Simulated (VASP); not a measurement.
Here is a VASP 6.6.1 calculation.

Contents of INCAR:

```
SYSTEM = SrPb3
ALGO = Fast
EDIFF = 1E-6
ENCUT = 520
GGA = PE
ISIF = 2
ISMEAR = 0
LASPH = .TRUE.
LCHARG = .FALSE.
LREAL = .FALSE.
LWAVE = .FALSE.
NBANDS = 34
NELM = 100
PREC = Accurate
SIGMA = 0.1
```

Contents of KPOINTS:

```
k-points
0
G
  8 8 8
  0 0 0
```

File POSCAR:

```
SrPb3
1.0
    5.0315480142      0.0000000000      0.0000000000
    0.0000000000      5.0315480142      0.0000000000
    0.0000000000      0.0000000000      5.0315480142
Sr Pb
1 3
Direct
    0.0000000000      0.0000000000      0.0000000000
    0.0000000000      0.5000000000      0.5000000000
    0.5000000000      0.0000000000      0.5000000000
    0.5000000000      0.5000000000      0.0000000000
```

Potentials or basis: VASP PAW PBE potentials, release 64 (Sr_sv, Pb_d).

The run is started by

```sh
$ cat potpaw_PBE.64/Sr_sv/POTCAR potpaw_PBE.64/Pb_d/POTCAR > POTCAR
$ mpirun -np 1 vasp_std > vasp.out
```

Q: What does it give for the pressure?

A: 0.4 GPa.

Q: Estimate the band gap on the k mesh.

A: None (metal or under the smearing width).

The run has no spin-orbit coupling, so splittings on Pb are missing.

The PBE single point behind this (4 atoms in its input) took 4.7 min of wall time on one MPI rank of Intel Xeon Platinum 8488C (Sapphire Rapids). The host was shared with other jobs.
